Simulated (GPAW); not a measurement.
Set up this calculation in GPAW 26.7.0, as an ASE script.

- Task: relaxation of cell and atoms
- Functional: PBEsol
- Dispersion: D3
- Potentials or basis: PAW data sets generated in the run's folder for this functional
- Cutoff: 800 eV
- Basis: pw
- k mesh: 8 × 8 × 4
- Occupations: fermi-dirac, width 0.05 eV
- Spin: no spin polarisation
- Maxiter: 150
- Optimizer: BFGS
- Fmax: 0.02 eV/Å
- Max steps: 60
- Convergence: density=1e-05 forces=0.0001

Ti2O:

```
Ti O
1.0
     2.91940    0.00000    0.00000
    -1.45970    2.52827    0.00000
     0.00000    0.00000    4.71300
Ti O
2 1
Direct
  0.33333 0.66667 0.72126
  0.66667 0.33333 0.27874
  0.00000 0.00000 0.00000
```

These files were run (other wordings do the same):

run.py

```python
from ase import Atoms
from ase.calculators.mixing import SumCalculator
from ase.filters import FrechetCellFilter
from ase.io import write
from ase.optimize import BFGS
from dftd3.ase import DFTD3
from gpaw import GPAW, PW, setup_paths

setup_paths.insert(0, '.')

atoms = Atoms(['Ti', 'Ti', 'O'],
              cell=[[2.9194, 0.0, 0.0],
                    [-1.4597, 2.5282745638, 0.0],
                    [0.0, 0.0, 4.713]],
              scaled_positions=[[0.3333333333, 0.6666666667, 0.72126],
                                [0.6666666667, 0.3333333333, 0.27874],
                                [0.0, 0.0, 0.0]],
              pbc=True)

calc = GPAW(mode=PW(800),
            xc='PBEsol',
            kpts={'size': (8, 8, 4), 'gamma': True},
            occupations={'name': 'fermi-dirac', 'width': 0.05},
            nbands=29,
            convergence={'density': 1e-05, 'forces': 0.0001},
            maxiter=150,
            txt='gpaw.txt')
atoms.calc = SumCalculator([calc, DFTD3(method='pbesol', damping='d3zero')])
opt = BFGS(FrechetCellFilter(atoms), trajectory='relax.traj', logfile='-')
done = opt.run(fmax=0.02, steps=60)
calc.write('gs.gpw')
write('result.traj', atoms)
print('Converged:', done)
print('Cell:', atoms.cell.cellpar().round(4))
print('Volume:', round(atoms.get_volume(), 4))
print(atoms.get_scaled_positions().round(5))
```

Potentials or basis: PAW data sets generated in the run's folder for this functional, pw.

Run with:

```console
$ gpaw-setup -f PBEsol O Ti
$ OMP_NUM_THREADS=1 python run.py
```

It gave:

* Relaxed volume: 11.68 Å³/atom
* Relaxed cell: a = 2.936 Å, b = 2.936 Å, c = 4.695 Å, α = 90.00°, β = 90.00°, γ = 120.00°
* Space group after relaxing (to 0.05 Å): P-3m1 (No. 164)
* Energy gained by relaxing: 28.2 meV/atom
* Ionic steps: 9
* Pressure after relaxing: -0.2 GPa
* Largest force after relaxing: 0.015 eV/Å
* Band gap on the k mesh: none (metal or under the smearing width)
* Dispersion energy per atom: -0.288 eV

Caveat: the real-space grid changes only in steps as the cell moves; semilocal functionals often make such compounds metallic where correlation or magnetic order opens a gap, which also shifts bond lengths; pairwise dispersion overbinds metals, which lowers pressure and volume.

Wall time 3.8 min on 1 thread of Arm Neoverse V1 (shared host), peak memory 0.38 GiB.
